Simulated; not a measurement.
Run this with the DFT code, driven from Python and show what comes out.

`pipeline_balif3.py`
```python
'''From the given cell of BaLiF3 to a relaxed cell, its gap and its density of states.'''

import warnings

import dft as az
import numpy as np


def count_gap(report):
    # lowest empty less highest filled band, counting bands; zero where they overlap
    return max(report.get('gap_by_band_count_ev') or 0.0, 0.0)


def setup_for(crystal, spacing):
    return (
        crystal.calculation()
        .basis(21 * az.Ha)
        .occupations('fixed')
        .functional(az.Functional.R2SCAN)
        .kpoints(spacing=spacing)
    )

warnings.simplefilter('ignore', az.DeckWarning)

vectors = np.array([
    [3.988582, 0.0, 0.0],
    [0.0, 3.988582, 0.0],
    [0.0, 0.0, 3.988582],
])
xtal = (
    az.Lattice.of(vectors)
    .atom('Ba', (0.0, 0.0, 0.0))
    .atom('Li', (0.5, 0.5, 0.5))
    .atom('F', (0.0, 0.5, 0.5))
    .atom('F', (0.5, 0.5, 0.0))
    .atom('F', (0.5, 0.0, 0.5))
)

relaxed = setup_for(xtal, 0.4).relax(cell=True, force_tolerance=0.02, max_steps=40).checkpoint(write='relax.run', compress=False).run()
cell = np.asarray(relaxed.lattice.cell_ang)
print('relaxed edges (A):', np.linalg.norm(cell, axis=1).round(4), ' volume:', round(abs(np.linalg.det(cell)), 3), 'A^3')
for site in relaxed.lattice.sites:
    print(' ', site.symbol, np.round(site.position_frac, 4) + 0.0)

final = az.Crystal.from_checkpoint('relax.run')
out = setup_for(final, 0.3).functional('pbesol').stress().band_table().density_of_states(energy_step=0.05).run()
summary = out.report
dos = out.density_of_states()
print(f'pressure at the relaxed cell {np.trace(summary["stress_gpa"]) / 3:.3f} GPa, gap by band count {count_gap(summary):.3f} eV')
if count_gap(summary) == 0:
    print('states/eV at the Fermi level:', round(float(np.interp(dos.fermi_ev, dos.energies_ev, dos.spin_summed_g_bin_mean_per_ev)), 3))
```

```console
$ python pipeline_balif3.py
relaxed edges (A): [3.9818 3.9818 3.9818]  volume: 63.129 A^3
  Ba [0. 0. 0.]
  Li [0.5 0.5 0.5]
  F [0.  0.5 0.5]
  F [0.5 0.5 0. ]
  F [0.5 0.  0.5]
pressure at the relaxed cell -1.318 GPa, gap by band count 6.591 eV
```

Caveats:
- Semilocal gaps usually lie well under measured ones.
- The crystal has a gap of about 6.59 eV on the mesh; bins of finite width blur the band edges.
- This cell is a computed structure, which may not be the phase found in nature.
- Levels are Kohn-Sham eigenvalues on this mesh, without spin-orbit coupling.
- Where the second run takes another functional or mesh than the relaxation, its pressure isn't zero; pressure is positive in compression.
- The density of states is complete only as far up as bands were computed.
- Wall time of the script: 6.5 s on 1 thread of Intel(R) Xeon(R) 6975P-C (Granite Rapids), with other jobs on the host, peak memory 0.58 GiB.
